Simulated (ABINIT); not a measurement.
# TaSe2 (P-3m1) in ABINIT: single point with LDA

Aim: the single point of TaSe2 with LDA.

All numbers are computed with ABINIT 10.8.3 (patched build); they aren't measurements. Logs are shortened: lines on timing, memory, paths and dates and some standing lists are left out, and cuts for length are marked. The log counts tension as positive stress, the text compression.

### 1 Starting point

It takes space group P-3m1 (No. 164, trigonal). Conventional cell: a = 3.510 Å, b = 3.510 Å, c = 6.600 Å, α = 90.00°, β = 90.00°, γ = 120.00°. Ta (site symmetry -3m) has 6 Se at 2.60 Å as nearest neighbours. Around Se (site symmetry 3m) lie 3 Ta at 2.60 Å.

The cell is a database's computed one.

### 2 Single point, LDA

The input, run.abi:

```
# Pseudopotentials
pp_dirpath "./"
pseudos "Ta.upf, Se.upf"

# Structure
acell 3.5098476785 3.5098476785 6.59959885 Angstrom
rprim
     1.0000000000     0.0000000000     0.0000000000
    -0.5000000000     0.8660254038     0.0000000000
     0.0000000000     0.0000000000     1.0000000000
ntypat 2
znucl 73 34
natom 3
typat 1 2 2
xred
     0.0000000000     0.0000000000     0.0000000000
     0.3333333333     0.6666666667     0.2466072700
     0.6666666667     0.3333333333     0.7533927300

# Plane-wave basis
ecut 39.0

# k points
kptopt 1
ngkpt 7 7 3
nshiftk 1
shiftk 0.0 0.0 0.0

# Exchange and correlation
ixc 7

# Bands and occupations
nband 27
occopt 3
tsmear 0.05 eV

# SCF cycle
nstep 100
tolvrs 1.0e-10

# Output
iomode 3
prtwf 0
prtden 0
prteig 0
prtebands 0
enunit 1
prtvol 2
```

Potentials or basis: PseudoDojo NC SR LDA v0.4.1 standard.

The run is started by

```sh
$ abinit run.abi > log 2>&1
```

run.abo:

```text
.Version 10.8.3 of ABINIT
 Symmetries : space group P-3 m 1 (#164); Bravais hP (primitive hexag.)
================================================================================
 Values of the parameters that define the memory need of the present run
     intxc =       0    ionmov =       0      iscf =       7    lmnmax =       8
     lnmax =       8     mgfft =      72  mpssoang =       4    mqgrid =    3507
     natom =       3  nloc_mem =       1    nspden =       1   nspinor =       1
    nsppol =       1      nsym =      12    n1xccc =    2501    ntypat =       2
    occopt =       3   xclevel =       1
       mpw =        5561          nfft =      115200          nkpt =          20
================================================================================
================================================================================

--------------------------------------------------------------------------------
------------- Echo of variables that govern the present computation ------------
--------------------------------------------------------------------------------
 -outvars: echo values of preprocessed input variables --------
            acell      6.6326508560E+00  6.6326508560E+00  1.2471434367E+01 Bohr
              amu      1.80947900E+02  7.89600000E+01
             ecut      3.90000000E+01 Hartree
           enunit           1
              ixc           7
         kptrlatt        7    0    0      0    7    0      0    0    3
          kptrlen      3.74143031E+01
            natom           3
            nband          27
            ngfft          40      40      72
             nkpt          20
            nstep         100
             nsym          12
           ntypat           2
           occopt           3
           prtden           0
        prtebands           0
           prteig           0
           prtvol           2
            prtwf           0
            rprim      1.0000000000E+00  0.0000000000E+00  0.0000000000E+00
                      -5.0000000000E-01  8.6602540380E-01  0.0000000000E+00
                       0.0000000000E+00  0.0000000000E+00  1.0000000000E+00
          spgroup         164
           tolvrs      1.00000000E-10
           tsmear      1.83746611E-03 Hartree
            typat      1  2  2
           xangst      0.0000000000E+00  0.0000000000E+00  0.0000000000E+00
                       9.1722697774E-17  2.0264115020E+00  1.6275090555E+00
                       1.7549238393E+00  1.0132057510E+00  4.9720897945E+00
            xcart      0.0000000000E+00  0.0000000000E+00  0.0000000000E+00
                       1.7333077832E-16  3.8293627572E+00  3.0755463823E+00
                       3.3163254280E+00  1.9146813786E+00  9.3958879850E+00
             xred      0.0000000000E+00  0.0000000000E+00  0.0000000000E+00
                       3.3333333333E-01  6.6666666667E-01  2.4660727000E-01
                       6.6666666667E-01  3.3333333333E-01  7.5339273000E-01
            znucl       73.00000   34.00000

================================================================================

 chkinp: Checking input parameters for consistency.

================================================================================
== DATASET  1 ==================================================================

--- !DatasetInfo
iteration_state: {dtset: 1, }
dimensions: {natom: 3, nkpt: 20, mband: 27, nsppol: 1, nspinor: 1, nspden: 1, mpw: 5561, }
cutoff_energies: {ecut:  39.0, pawecutdg:  -1.0, }
electrons: {nelect:   4.50000000E+01, charge:   0.00000000E+00, occopt:   3.00000000E+00, tsmear:   1.83746611E-03, }
meta: {optdriver: 0, ionmov: 0, optcell: 0, iscf: 7, paral_kgb: 0, }
...

 Exchange-correlation functional for the present dataset will be:
  LDA: Perdew-Wang 92 LSD fit to Ceperley-Alder data - ixc=7
  J.P.Perdew and Y.Wang, PRB 45, 13244 (1992)

 Real(R)+Recip(G) space primitive vectors, cartesian coordinates (Bohr,Bohr^-1):
[... 179 lines left out ...]
  1.12E-17 2.17E-17 1.95E-17 6.02E-17 2.56E-17 2.70E-17 8.96E-17 1.34E-16
  5.14E-17 7.25E-17 1.21E-16 9.90E-17 9.50E-17 1.45E-16 1.73E-16 2.41E-13
  5.48E-13 6.73E-10 3.36E-08
  -0.4286  0.1429  0.3333    1  6.69473E-08 kpt; spin; max resid(k); each band:
  2.38E-17 5.41E-18 5.37E-18 6.72E-18 6.48E-18 1.02E-17 9.67E-18 1.06E-17
  1.21E-17 2.09E-17 2.23E-17 4.93E-17 2.03E-17 3.15E-17 1.17E-16 1.42E-16
  6.57E-17 8.10E-17 1.22E-16 9.18E-17 9.08E-17 1.26E-16 8.42E-17 3.65E-15
  3.99E-13 3.58E-12 6.69E-08
   0.2857  0.2857  0.3333    1  1.56074E-07 kpt; spin; max resid(k); each band:
  2.45E-17 5.77E-18 6.61E-18 5.77E-18 4.69E-18 9.86E-18 9.58E-18 8.80E-18
  9.91E-18 2.21E-17 2.50E-17 4.90E-17 3.47E-17 2.68E-17 1.51E-16 1.34E-16
  5.17E-17 7.24E-17 6.21E-17 1.01E-16 1.40E-16 1.16E-16 6.25E-17 9.27E-17
  2.13E-16 5.26E-13 1.56E-07
 reduced coordinates (array xred) for    3 atoms
       0.000000000000      0.000000000000      0.000000000000
       0.333333333333      0.666666666667      0.246607270000
       0.666666666667      0.333333333333      0.753392730000
 rms dE/dt=  2.7619E-02; max dE/dt=  5.8588E-02; dE/dt below (all hartree)
    1       0.000000000000      0.000000000000      0.000000000000
    2      -0.000000000000     -0.000000000000      0.058587931708
    3       0.000000000000      0.000000000000     -0.058587931708

 cartesian coordinates (angstrom) at end:
    1      0.00000000000000     0.00000000000000     0.00000000000000
    2      0.00000000000000     2.02641150203297     1.62750905549364
    3      1.75492383925000     1.01320575101648     4.97208979450636

 cartesian forces (hartree/bohr) at end:
    1     -0.00000000000000    -0.00000000000000    -0.00000000000000
    2      0.00000000000000     0.00000000000000    -0.00469777011866
    3     -0.00000000000000    -0.00000000000000     0.00469777011866
 frms,max,avg= 2.2145501E-03 4.6977701E-03   0.000E+00  0.000E+00  0.000E+00 h/b

 cartesian forces (eV/Angstrom) at end:
    1     -0.00000000000000    -0.00000000000000    -0.00000000000000
    2      0.00000000000000     0.00000000000000    -0.24156905219407
    3     -0.00000000000000    -0.00000000000000     0.24156905219407
 frms,max,avg= 1.1387674E-01 2.4156905E-01   0.000E+00  0.000E+00  0.000E+00 e/A
 length scales=  6.632650856018  6.632650856018 12.471434367356 bohr
              =  3.509847678500  3.509847678500  6.599598850000 angstroms
 Fermi (or HOMO) energy (eV) =   6.25284   Average Vxc (eV)= -10.91833
 Eigenvalues (   eV  ) for nkpt=  20  k points:
 kpt#   1, nband= 27, wtk=  0.00680, kpt=  0.0000  0.0000  0.0000 (reduced coord)
 -62.60315  -41.72874  -41.72874  -41.72823  -41.72823  -41.71619  -41.71619  -41.71597
 -41.71597  -41.70943  -41.70920  -29.02412  -29.02412  -28.99376   -8.44524   -7.09103
  -0.10094    3.01513    3.01513    4.95557    6.11803    6.11803    6.14493    6.35120
   6.35120   10.09364   10.23198
 kpt#   2, nband= 27, wtk=  0.04082, kpt=  0.1429  0.0000  0.0000 (reduced coord)
 -62.60198  -41.72853  -41.72840  -41.72835  -41.72799  -41.71629  -41.71610  -41.71595
 -41.71581  -41.70927  -41.70899  -29.05754  -29.03179  -28.98673   -8.19195   -7.03924
   0.24473    2.43625    3.12836    4.13160    5.12478    5.14192    6.06691    6.95880
   7.28660    9.51352   10.05925
 kpt#   3, nband= 27, wtk=  0.04082, kpt=  0.2857  0.0000  0.0000 (reduced coord)
 -62.59934  -41.72874  -41.72818  -41.72796  -41.72745  -41.71642  -41.71616  -41.71596
 -41.71555  -41.70888  -41.70859  -29.13175  -29.04896  -28.97086   -7.55667   -6.90585
   0.99694    1.79664    2.01231    3.17633    4.35438    4.59727    5.63013    7.66190
   7.83143   10.16564   10.35877
 kpt#   4, nband= 27, wtk=  0.04082, kpt=  0.4286  0.0000  0.0000 (reduced coord)
 -62.59722  -41.72898  -41.72796  -41.72766  -41.72708  -41.71649  -41.71640  -41.71582
[... 68 lines left out ...]
 kpt#  18, nband= 27, wtk=  0.08163, kpt=  0.4286  0.1429  0.3333 (reduced coord)
 -62.59663  -41.72888  -41.72787  -41.72742  -41.72725  -41.71642  -41.71632  -41.71578
 -41.71554  -41.70837  -41.70823  -29.18782  -29.08562  -28.95462   -6.92601   -6.55472
   0.15837    1.45586    2.42427    2.73359    3.34255    3.75263    6.12969    8.12219
   8.44022    9.76020   10.61012
 kpt#  19, nband= 27, wtk=  0.08163, kpt= -0.4286  0.1429  0.3333 (reduced coord)
 -62.59769  -41.72879  -41.72795  -41.72762  -41.72739  -41.71642  -41.71626  -41.71586
 -41.71560  -41.70853  -41.70841  -29.16315  -29.07418  -28.96097   -7.10096   -6.79850
   0.73650    1.31194    2.53913    2.79626    3.45501    4.08662    6.15902    7.66754
   8.56832    9.38187   10.44176
 kpt#  20, nband= 27, wtk=  0.08163, kpt=  0.2857  0.2857  0.3333 (reduced coord)
 -62.59637  -41.72860  -41.72772  -41.72764  -41.72725  -41.71627  -41.71615  -41.71588
 -41.71574  -41.70829  -41.70822  -29.16406  -29.11866  -28.95311   -6.74369   -6.65406
   0.79520    1.35041    1.95223    2.65855    3.01584    3.29450    7.10197    7.30137
   8.22414    9.73317   10.93450
 Total charge density [el/Bohr^3]
)     Maximum=    2.4424E+00  at reduced coord.    0.7000    0.4000    0.7083
)Next maximum=    2.4424E+00  at reduced coord.    0.7000    0.3000    0.7083
)     Minimum=    1.4745E-03  at reduced coord.    0.0000    0.0000    0.5000
)Next minimum=    1.4907E-03  at reduced coord.    0.0250    0.0000    0.5000
   Integrated=    4.5000E+01

--- !EnergyTerms
iteration_state     : {dtset: 1, }
comment             : Components of total free energy in Hartree
kinetic             :  1.73715040988033E+02
hartree             :  8.93292419881507E+01
xc                  : -6.23924250926804E+01
Ewald energy        : -1.66051333977318E+02
psp_core            :  7.42584883902318E+00
local_psp           : -2.52278939370857E+02
non_local_psp       : -9.73585546890878E+01
internal            : -3.07611121314736E+02
'-kT*entropy'       : -7.01409656158023E-04
total_energy        : -3.07611822724392E+02
total_energy_eV     : -8.37054412198366E+03
band_energy         : -4.13334743754784E+01
...

 Cartesian components of stress tensor (hartree/bohr^3)
  sigma(1 1)=  2.17847642E-04  sigma(3 2)=  0.00000000E+00
  sigma(2 2)=  2.17847642E-04  sigma(3 1)=  0.00000000E+00
  sigma(3 3)=  1.58401118E-04  sigma(2 1)=  0.00000000E+00

-Cartesian components of stress tensor (GPa)         [Pressure= -5.8263E+00 GPa]
- sigma(1 1)=  6.40929891E+00  sigma(3 2)=  0.00000000E+00
- sigma(2 2)=  6.40929890E+00  sigma(3 1)=  0.00000000E+00
- sigma(3 3)=  4.66032179E+00  sigma(2 1)=  0.00000000E+00

== END DATASET(S) ==============================================================
================================================================================

 -outvars: echo values of variables after computation  --------
            acell      6.6326508560E+00  6.6326508560E+00  1.2471434367E+01 Bohr
           etotal     -3.0761182272E+02
            fcart     -1.0825818240E-28 -6.2502890750E-29 -0.0000000000E+00
                       5.4129091201E-28  1.0625491428E-27 -4.6977701187E-03
                      -4.3303272960E-28 -1.0000462520E-27  4.6977701187E-03
            rprim      1.0000000000E+00  0.0000000000E+00  0.0000000000E+00
                      -5.0000000000E-01  8.6602540380E-01  0.0000000000E+00
                       0.0000000000E+00  0.0000000000E+00  1.0000000000E+00
           strten      2.1784764220E-04  2.1784764163E-04  1.5840111802E-04
                       0.0000000000E+00  0.0000000000E+00  0.0000000000E+00
           xangst      0.0000000000E+00  0.0000000000E+00  0.0000000000E+00
                       9.1722697774E-17  2.0264115020E+00  1.6275090555E+00
                       1.7549238393E+00  1.0132057510E+00  4.9720897945E+00
             xred      0.0000000000E+00  0.0000000000E+00  0.0000000000E+00
                       3.3333333333E-01  6.6666666667E-01  2.4660727000E-01
                       6.6666666667E-01  3.3333333333E-01  7.5339273000E-01
 Calculation completed.
```

It took 3.6 min on 1 thread of Intel Xeon at 2.70GHz, shared host; peak memory 0.12 GiB.

What came out:

```
Free energy                                           : -8370.5441 eV
Pressure                                              : -5.8 GPa
Largest force                                         : 0.242 eV/Å
Band gap on the k mesh                                : none (metal or under the smearing width)
Valence electrons inside the program's atomic spheres : Ta 9.20; Se 13.27
```

Forces on the atoms (eV/Å):
```
Ta   0.000  0.000  0.000
Se   0.000  0.000 -0.242
Se   0.000  0.000  0.242
```

Levels at points of the mesh, in eV from the Fermi level:
```tsv
k point	band 21	band 22	band 23	band 24	band 25	band 26
(0.00, 0.00, 0.00)	-0.13	-0.13	-0.11	0.10	0.10	3.84
```

Spin-orbit coupling is left out, which matters for the levels of Ta.
